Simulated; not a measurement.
# TaS2 (P-3m1): a series of runs

The runs below take TaS2 through phonons, elastic constants, with PBE, PBEsol.

Everything below comes from runs of the program. Logs are shortened: lines on timing, memory, paths and dates and some standing lists are left out, and cuts for length are marked.

## (1) The crystal as given

Symmetry: P-3m1, No. 164, trigonal system. Conventional cell: a = 3.350 Å, b = 3.350 Å, c = 5.860 Å, α = 90.00°, β = 90.00°, γ = 120.00°. Ta (site symmetry -3m) has 6 S at 2.43 Å as nearest neighbours. S (site symmetry 3m) has 3 Ta at 2.43 Å as nearest neighbours.

## (2) Phonons, PBE

Input file input.yaml:

```yaml
crystal:
  lattice:
    - [3.35, 0.0, 0.0]
    - [-1.675, 2.9011851027, 0.0]
    - [0.0, 0.0, 5.86]
  atoms:
    - { symbol: Ta, position: [0.0, 0.0, 0.0] }
    - { symbol: S, position: [0.6666666667, 0.3333333333, 0.75] }
    - { symbol: S, position: [0.3333333333, 0.6666666667, 0.25] }
kpoints:
  mp_grid: { grid: [9, 9, 5] }
scf:
  occupations: { method: fermi_dirac, width: 0.05 }
hamiltonian:
  xc: pbe
  pseudopotentials: { kind: all_electron, lapw: { basis_error: 0.002 } }
output: {}
phonons:
  method: fd
  supercell: [1, 1, 1]
```

Potentials or basis: all-electron LAPW, scalar-relativistic.

The run is started by

```bash
dft run input.yaml --threads 2 --pin off --max-ram 6144MiB --backend cpu --events-out ev --progress --plain --runs-dir out
```

Output:

```text
Warning: RAYON_NUM_THREADS=2 ignored (pool sized by the plan → 2); use --threads N
LAPW: plane waves up to 8.575 Å⁻¹, error target 2.0e-3 eV per atom; small_component_spin mean_spin; S in spheres of 1.001 Å, 14 of its electrons in bands, Dirac shells []; Ta in spheres of 1.353 Å, 43 of its electrons in bands, Dirac shells [] (how accurate: hamiltonian.pseudopotentials.lapw.basis_error, Limitations)
Engine: dft, aarch64-unknown-linux-gnu
Pseudopotentials: kind: all_electron
Pseudopotential: Ta, LAPW, valence charge 43, lapw/all_electron/scalar/gaussian/Ta, Koelling and Harmon's equation, gaussian nucleus
Pseudopotential: S, LAPW, valence charge 14, lapw/all_electron/scalar/gaussian/S, Koelling and Harmon's equation, gaussian nucleus
Functional definition: PBE
  parameter kappa = 0.804
  parameter beta = 0.06672455060314922
  exchange = pbe_x(kappa = kappa, mu = beta*pi^2/3)
  correlation = pbe_c(beta = beta)
Crystal: 3 atoms, lattice volume = 56.953 Å³
Basis set: ecut = 280.13833936907116 eV, 597 PW (Γ), exchange–correlation at level 2
Bands: 43, of which v1, the nominal top of the filled ones, is band 36 counted from 1 (35 counted from 0)
Symmetry: 12 space group operations
k-points: 50 of 405
Non-local potential: Ta, projectors of the file, none
Non-local potential: S, projectors of the file, none
Initial density: superposition of atomic densities (chi_scale 0.1, normalization cell, long waves kept (reshape's long-wave potential 0.18 eV rms))
Initial wavefunctions: plane waves of lowest kinetic energy (no species holds an atomic orbital)
Functional: x = pbe(κ = 0.804, μ = 0.2195149727645171), c = pbe(β = 0.06672455060314922)
iter 1 solved again at ethr=2.10e-3 eV; its pass at ethr=1.00e-1 eV (dr2=1.49e0 eV) is discarded
SCF iter   1: F=—  HF=-446297.997776 eV  |F-HF|=—  |Δ(HF+E_count)|=         —  Δρ=4.58e-2  dr2=1.49e0  ethr=2.10e-3  ⟨swp⟩=2.0  Hψ=14015  notcnv=0
preconditioner: auto → LDOS  [metal: Δε(μ)=0.070 eV  Ē_g=16.977 eV  σ=0.050 eV  W_gap=0.33  n_scr=22 (ndim 8)  ℏωp=27.4 eV  f_vac=0.130  D(μ)=1.22/eV (n_scr^D=2)  β→1.0]
SCF iter   2: F=—  HF=-446297.664773 eV  |F-HF|=—  |Δ(HF+E_count)|=   3.33e-1  Δρ=2.47e-2  dr2=3.88e-1  ethr=2.10e-3  ⟨swp⟩=3.0  Hψ=7068  notcnv=0
iter 3 solved again at ethr=4.47e-5 eV; its pass at ethr=5.46e-4 eV (dr2=3.17e-2 eV) is discarded
SCF iter   3: F=—  HF=-446297.482160 eV  |F-HF|=—  |Δ(HF+E_count)|=   1.83e-1  Δρ=6.52e-3  dr2=3.17e-2  ethr=4.47e-5  ⟨swp⟩=2.0  Hψ=11473  notcnv=0
SCF iter   4: F=—  HF=-446297.439670 eV  |F-HF|=—  |Δ(HF+E_count)|=         —  Δρ=3.13e-3  dr2=6.29e-3  ethr=4.47e-5  ⟨swp⟩=2.0  Hψ=6121  notcnv=0
the basis was enlarged: its passes take 34.7 KiB over the memory plan, 2 of 2 planned eigensolver slots
SCF iter   5: F=—  HF=-446297.434611 eV  |F-HF|=—  |Δ(HF+E_count)|=   5.06e-3  Δρ=8.15e-4  dr2=3.34e-4  ethr=8.86e-6  ⟨swp⟩=2.1  Hψ=6103  notcnv=0
SCF iter   6: F=—  HF=-446297.434638 eV  |F-HF|=—  |Δ(HF+E_count)|=   2.67e-5  Δρ=1.76e-4  dr2=1.50e-5  ethr=4.70e-7  ⟨swp⟩=2.1  Hψ=6098  notcnv=0
SCF iter   7: F=—  HF=-446297.434641 eV  |F-HF|=—  |Δ(HF+E_count)|=   3.37e-6  Δρ=2.16e-5  dr2=2.07e-7  ethr=2.11e-8  ⟨swp⟩=2.9  Hψ=6258  notcnv=0
SCF iter   8: F=—  HF=-446297.434641 eV  |F-HF|=—  |Δ(HF+E_count)|=   7.42e-8  Δρ=3.41e-6  dr2=3.67e-9  ethr=2.92e-10  ⟨swp⟩=3.0  Hψ=6421  notcnv=0
SCF iter   9: F=-446297.434641 eV  HF=-446297.434641 eV  |F-HF|=6.40e-10  |Δ(HF+E_count)|=   5.94e-9  Δρ=4.69e-7  dr2=8.73e-11  ethr=1.11e-11 (applied; sched 5.16e-12)  ⟨swp⟩=3.0  Hψ=6432  notcnv=0
SCF 1 converged in 9 iterations: F = -446297.434641 eV  dr2 = 8.73e-11
Symmetry: 2 space group operations
k-points: 115 of 405 (time reversal used)
Initial density: handed on by an earlier stage of this run
Initial wavefunctions: plane waves of lowest kinetic energy (no species holds an atomic orbital; no wavefunctions were taken with the density)
iter 1 solved again at ethr=8.08e-7 eV; its pass at ethr=1.00e-1 eV (dr2=5.74e-4 eV) is discarded
SCF iter   1: F=—  HF=-446297.434005 eV  |F-HF|=—  |Δ(HF+E_count)|=         —  Δρ=7.58e-4  dr2=5.62e-4  ethr=8.08e-7  ⟨swp⟩=4.0  Hψ=38893  notcnv=0
preconditioner: auto → LDOS  [metal: Δε(μ)=0.008 eV  Ē_g=17.332 eV  σ=0.050 eV  W_gap=0.04  n_scr=22 (ndim 8)  ℏωp=27.4 eV  f_vac=0.166  D(μ)=1.91/eV (n_scr^D=22)  β→1.0]
SCF iter   2: F=—  HF=-446297.433890 eV  |F-HF|=—  |Δ(HF+E_count)|=   1.15e-4  Δρ=3.94e-4  dr2=9.41e-5  ethr=7.92e-7  ⟨swp⟩=3.0  Hψ=15021  notcnv=0
iter 3 solved again at ethr=1.05e-8 eV; its pass at ethr=1.33e-7 eV (dr2=7.43e-6 eV) is discarded
SCF iter   3: F=—  HF=-446297.433851 eV  |F-HF|=—  |Δ(HF+E_count)|=   3.85e-5  Δρ=6.93e-5  dr2=7.43e-6  ethr=1.05e-8  ⟨swp⟩=2.0  Hψ=25045  notcnv=0
SCF iter   4: F=—  HF=-446297.433849 eV  |F-HF|=—  |Δ(HF+E_count)|=   2.42e-6  Δρ=2.12e-5  dr2=3.29e-7  ethr=1.05e-8  ⟨swp⟩=2.0  Hψ=14014  notcnv=0
SCF iter   5: F=—  HF=-446297.433849 eV  |F-HF|=—  |Δ(HF+E_count)|=   5.02e-8  Δρ=6.22e-6  dr2=2.49e-8  ethr=4.64e-10  ⟨swp⟩=3.0  Hψ=14509  notcnv=0
SCF iter   6: F=—  HF=-446297.433849 eV  |F-HF|=—  |Δ(HF+E_count)|=   2.79e-9  Δρ=1.58e-6  dr2=1.03e-9  ethr=3.50e-11  ⟨swp⟩=2.0  Hψ=14012  notcnv=0
SCF iter   7: F=—  HF=-446297.433849 eV  |F-HF|=—  |Δ(HF+E_count)|=   1.75e-9  Δρ=4.44e-7  dr2=7.94e-11  ethr=1.05e-11 (applied; sched 1.45e-12)  ⟨swp⟩=2.0  Hψ=14011  notcnv=0
SCF iter   8: F=-446297.433849 eV  HF=-446297.433849 eV  |F-HF|=1.16e-10  |Δ(HF+E_count)|=  9.90e-10  Δρ=1.28e-7  dr2=6.76e-12  ethr=1.05e-11 (applied; sched 1.00e-12)  ⟨swp⟩=2.0  Hψ=14011  notcnv=0
SCF 2 converged in 8 iterations: F = -446297.433849 eV  dr2 = 6.76e-12
iter 1 solved again at ethr=5.71e-7 eV; its pass at ethr=1.00e-1 eV (dr2=4.06e-4 eV) is discarded
SCF iter   1: F=—  HF=-446297.441359 eV  |F-HF|=—  |Δ(HF+E_count)|=         —  Δρ=6.23e-4  dr2=3.73e-4  ethr=5.71e-7  ⟨swp⟩=4.2  Hψ=39214  notcnv=0
preconditioner: auto → LDOS  [metal: Δε(μ)=0.006 eV  Ē_g=17.325 eV  σ=0.050 eV  W_gap=0.03  n_scr=22 (ndim 8)  ℏωp=27.4 eV  f_vac=0.165  D(μ)=1.89/eV (n_scr^D=22)  β→1.0]
SCF iter   2: F=—  HF=-446297.441264 eV  |F-HF|=—  |Δ(HF+E_count)|=   9.46e-5  Δρ=3.41e-4  dr2=7.05e-5  ethr=5.25e-7  ⟨swp⟩=3.0  Hψ=15021  notcnv=0
iter 3 solved again at ethr=3.63e-9 eV; its pass at ethr=9.93e-8 eV (dr2=2.58e-6 eV) is discarded
SCF iter   3: F=—  HF=-446297.441239 eV  |F-HF|=—  |Δ(HF+E_count)|=   2.51e-5  Δρ=5.77e-5  dr2=2.58e-6  ethr=3.63e-9  ⟨swp⟩=2.0  Hψ=25105  notcnv=0
SCF iter   4: F=—  HF=-446297.441238 eV  |F-HF|=—  |Δ(HF+E_count)|=   3.92e-7  Δρ=1.86e-5  dr2=1.80e-7  ethr=3.63e-9  ⟨swp⟩=2.6  Hψ=14118  notcnv=0
SCF iter   5: F=—  HF=-446297.441238 eV  |F-HF|=—  |Δ(HF+E_count)|=   1.33e-7  Δρ=6.44e-6  dr2=1.34e-8  ethr=2.53e-10  ⟨swp⟩=2.2  Hψ=14044  notcnv=0
SCF iter   6: F=—  HF=-446297.441238 eV  |F-HF|=—  |Δ(HF+E_count)|=   2.65e-8  Δρ=2.87e-6  dr2=3.63e-9  ethr=1.88e-11  ⟨swp⟩=2.2  Hψ=14049  notcnv=0
SCF iter   7: F=-446297.441238 eV  HF=-446297.441238 eV  |F-HF|=9.31e-10  |Δ(HF+E_count)|=  5.82e-10  Δρ=1.08e-6  dr2=4.95e-10  ethr=1.05e-11 (applied; sched 5.12e-12)  ⟨swp⟩=2.0  Hψ=14011  notcnv=0
SCF 3 converged in 7 iterations: F = -446297.441238 eV  dr2 = 4.95e-10
iter 1 solved again at ethr=5.30e-7 eV; its pass at ethr=1.00e-1 eV (dr2=3.76e-4 eV) is discarded
SCF iter   1: F=—  HF=-446297.427158 eV  |F-HF|=—  |Δ(HF+E_count)|=         —  Δρ=6.33e-4  dr2=3.85e-4  ethr=5.30e-7  ⟨swp⟩=4.2  Hψ=39272  notcnv=0
preconditioner: auto → LDOS  [metal: Δε(μ)=0.000 eV  Ē_g=17.340 eV  σ=0.050 eV  W_gap=0.00  n_scr=22 (ndim 8)  ℏωp=27.4 eV  f_vac=0.166  D(μ)=1.93/eV (n_scr^D=22)  β→1.0]
SCF iter   2: F=—  HF=-446297.427061 eV  |F-HF|=—  |Δ(HF+E_count)|=   9.63e-5  Δρ=3.54e-4  dr2=7.65e-5  ethr=5.30e-7  ⟨swp⟩=3.0  Hψ=15021  notcnv=0
iter 3 solved again at ethr=3.73e-9 eV; its pass at ethr=1.08e-7 eV (dr2=2.65e-6 eV) is discarded
SCF iter   3: F=—  HF=-446297.427033 eV  |F-HF|=—  |Δ(HF+E_count)|=   2.79e-5  Δρ=5.86e-5  dr2=2.65e-6  ethr=3.73e-9  ⟨swp⟩=2.0  Hψ=25110  notcnv=0
SCF iter   4: F=—  HF=-446297.427033 eV  |F-HF|=—  |Δ(HF+E_count)|=   3.67e-7  Δρ=1.90e-5  dr2=1.94e-7  ethr=3.73e-9  ⟨swp⟩=2.4  Hψ=14089  notcnv=0
SCF iter   5: F=—  HF=-446297.427033 eV  |F-HF|=—  |Δ(HF+E_count)|=   1.42e-7  Δρ=6.38e-6  dr2=1.36e-8  ethr=2.73e-10  ⟨swp⟩=2.1  Hψ=14029  notcnv=0
SCF iter   6: F=—  HF=-446297.427033 eV  |F-HF|=—  |Δ(HF+E_count)|=   1.73e-8  Δρ=2.88e-6  dr2=3.72e-9  ethr=1.92e-11  ⟨swp⟩=2.2  Hψ=14044  notcnv=0
SCF iter   7: F=-446297.427033 eV  HF=-446297.427033 eV  |F-HF|=5.82e-11  |Δ(HF+E_count)|=  5.82e-11  Δρ=1.11e-6  dr2=5.30e-10  ethr=1.05e-11 (applied; sched 5.24e-12)  ⟨swp⟩=2.0  Hψ=14011  notcnv=0
SCF 4 converged in 7 iterations: F = -446297.427033 eV  dr2 = 5.30e-10
SCF converged after 9 iterations
Free energy (F): -446297.434641 eV
Harris-Foulkes:  -446297.434641 eV  (|F-HF|=6.40e-10)
Internal energy: -446297.419614 eV  (E = F + TS)
E sigma→0 (E₀):  -446297.427128 eV
Entropy (-TS):   -0.015027 eV (-5.009 meV/atom)
Fermi energy:    13.241147 eV
--- Per-component energies (eV) ---
  E_band       = -6984.267067
  E_kinetic    = 495766.785084
  E_xc         = -10021.310185
  E_electrostatic = -932042.894514  (all electrons and nuclei)
  E_smearing   = -0.015027  (= −TS)
  E_closure    = 0.000000  (closes the sum)
  E_atoms      = -446276.534439  (free atoms, spherical and without spin; not in F)
  Σ components = -446297.434641   (vs F -446297.434641, Δ=0.00e0)
  Basis errors (estimates in eV, not in F): energy 9.0e-4 per atom: plane waves 8.3e-4 (4.9e-4 summed), levels above the bands 1.1e-75, relativity 6.5e-8, radial functions 7.7e-5, core shells 7.8e-8; eigenvalues (radial functions only) 1.5e-6; not estimated: angular momenta, meshes, grids; target (lapw.basis_error) 2.0e-3; muffin-tin radii S 1.001 Å, Ta 1.353 Å
--- Forces (eV/Å), atoms counted from 1 ---
  atom   1  Ta     0.00000000     0.00000000     0.00000000
  atom   2  S     -0.00000000     0.00000000    -1.22915939
  atom   3  S      0.00000000    -0.00000000     1.22915939
  max |Σ_I F_I| component: 2.71e-31 eV/Å
--- Band table (eV; the first three rows and the last of 50) ---
  k-point 0: bands = ["-382.8608", "-382.8608", "-382.8307", "-204.4235", "-204.4235", "-204.3969", "-204.3913", "-204.3913", "-192.6117", "-192.6117", "-137.3860", "-137.3860", "-137.3860", "-137.3860", "-137.3732", "-137.3732", "-55.4813", "-21.9932", "-21.9572", "-21.9572", "-7.3402", "-7.3075", "-7.2916", "-7.2916", "-7.2797", "-7.2689", "-7.2689", "-1.9207", "0.1718", "6.2561", "8.9691", "8.9691", "11.8969", "12.4401", "12.4401", "13.2703", "13.2703", "13.5229", "17.3277", "17.3277", "18.4157", "18.8108", "22.1262"]
  k-point 1: bands = ["-382.8608", "-382.8608", "-382.8307", "-204.4235", "-204.4235", "-204.3969", "-204.3913", "-204.3913", "-192.6117", "-192.6117", "-137.3860", "-137.3860", "-137.3860", "-137.3860", "-137.3733", "-137.3732", "-55.4813", "-21.9932", "-21.9572", "-21.9572", "-7.3403", "-7.3075", "-7.2916", "-7.2916", "-7.2797", "-7.2689", "-7.2689", "-1.8427", "0.0104", "6.5978", "8.9789", "8.9789", "11.0697", "12.3916", "12.3916", "13.2605", "13.2605", "14.0172", "17.4656", "17.4656", "18.4242", "19.3229", "22.2140"]
  k-point 2: bands = ["-382.8608", "-382.8608", "-382.8307", "-204.4235", "-204.4235", "-204.3969", "-204.3913", "-204.3913", "-192.6117", "-192.6117", "-137.3860", "-137.3860", "-137.3860", "-137.3860", "-137.3733", "-137.3733", "-55.4813", "-21.9933", "-21.9572", "-21.9572", "-7.3403", "-7.3075", "-7.2916", "-7.2916", "-7.2797", "-7.2689", "-7.2689", "-1.6877", "-0.2699", "7.3258", "8.9949", "8.9949", "9.9133", "12.3159", "12.3159", "13.2441", "13.2441", "14.4329", "17.7022", "17.7022", "18.6231", "20.1674", "22.3143"]
  k-point 49: bands = ["-382.8608", "-382.8608", "-382.8307", "-204.4235", "-204.4235", "-204.3969", "-204.3913", "-204.3913", "-192.6117", "-192.6117", "-137.3860", "-137.3860", "-137.3860", "-137.3860", "-137.3733", "-137.3733", "-55.4664", "-22.1679", "-22.1679", "-21.9253", "-7.3280", "-7.3171", "-7.2902", "-7.2902", "-7.2748", "-7.2748", "-7.2688", "0.2628", "0.2628", "7.6579", "7.6579", "7.7210", "9.5143", "9.6623", "9.6623", "14.4882", "14.7650", "14.7650", "18.2470", "18.2470", "20.3917", "21.6507", "21.6507"]
--- Phonons: 3 displaced members + reference (amplitude 0.01 Å, Σ member SCF iterations 22) ---
  symmetry images taken by strict's conditions (phonons.symmetry_images: auto; settled by no image being taken that strict refuses)
  ASR residual: 7.718e-3 → 0.000e0 eV/Å²; symmetrization residual: 3.931e-3 eV/Å²
  largest component of a force at the reference: 1.2e0 eV/Å
  ASR residual per site (eV/Å²): 7.72e-3 4.12e-3 4.12e-3
  Γ frequencies (cm⁻¹): 0.00 0.00 0.00 252.05 252.05 285.51 285.51 382.17 387.11
  density of states and harmonic sums: on the 21×21×11 q-mesh, interpolated from the force constants of a 1×1×1 supercell (no non-analytic term)
  largest difference from the sums on the solved wave vectors: F 4.87e-1 eV, S 7.45e-4 and C_V 2.58e-4 eV/K
  zero-point energy: 0.132117 eV/cell   skipped modes (ω ≤ 0): 3   left out of the sums: 6.87e-5 of the cell's modes: C_V's classical limit lies that fraction below 3 k_B per atom; for a crystal, a wire or a layer, F and S can be off by more, and a phonons.interpolated_qmesh denser along its periods is the remedy for the sampling
```

It took 3.7 min on 2 threads of Arm Neoverse V1, shared host; peak memory 0.7 GiB.

What came out:

- Free energy: -446297.4346 eV
- Largest force: 1.229 eV/Å
- Band gap on the k mesh: none (metal or under the smearing width)
- Highest phonon frequency at Γ: 387 cm⁻¹

Forces on the atoms (eV/Å):
```
Ta   0.000  0.000  0.000
S    0.000  0.000 -1.229
S    0.000  0.000  1.229
```

Phonon frequencies in cm⁻¹ (negative: imaginary):
```tsv
q point	frequencies
(0.000, 0.000, 0.000)	0 0 0 252 252 286 286 382 387
```

Caveat: a metal's response needs a denser mesh; forces of over 1 eV/Å show positions far from the minimum, so gaps and moduli don't describe the material at rest.

(Part 1 of 2 ends here.)
